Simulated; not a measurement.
# CdCl2, one cell by several methods

```
Cd Cl
1.0
     1.92673    1.11240    5.76102
    -1.92673    1.11240    5.76102
     0.00000   -2.22479    5.76102
Cd Cl
1 2
Cartesian
  0.0000 0.0000 0.0000
  0.0000 0.0000 12.9623
  0.0000 0.0000 4.3208
```

Atoms are numbered in the order listed.

The geometry is COD entry 1011332, unchecked; take it as a test cell. It is an old determination, and later ones may differ. The listed cell was then made from it by scaling, straining or moving an atom.

Levels of theory: DFT, PBEsol, PAW with the program's default frozen-core files, scalar-relativistic; DFT, PBEsol, all-electron LAPW, scalar-relativistic.

For PAW: a Γ-centred 8×8×8 k mesh, Fermi–Dirac smearing of 0.02 eV, cutoff 420 eV, no spin polarisation; the PAW files were made with PBE, and the program remakes their frozen cores for this functional. LAPW targets a basis error of 1 meV/atom. The runs share mesh, smearing and spin set-up. Plane-wave (PAW) pressures include the program's estimate of the Pulay term.

Stress and pressure are positive in compression.

PAW results:

```tsv
quantity	PAW
pressure (GPa)	-1.01
stress xx (GPa)	-1.20
stress zz (GPa)	-0.64
force on Cl2, z (eV/Å)	-0.256
band gap (eV)	3.269
```

(1) What does LAPW (all electrons) give for the same quantities?

## Answers

(1) 
```tsv
quantity	LAPW
pressure (GPa)	-1.00
stress xx (GPa)	-1.19
stress zz (GPa)	-0.63
force on Cl2, z (eV/Å)	-0.254
band gap (eV)	3.273
```

Of two timed runs behind this (inputs of 3 atoms), the shorter took 7.2 s of wall time and the longer 37 s, on one thread of Arm Neoverse V1. Launch command: `dft run input.yaml --threads 1 --pin off --max-ram 4096MiB --backend cpu --events-out ev --progress --plain --runs-dir out`. The hosts were shared with other jobs. The program was a development build.
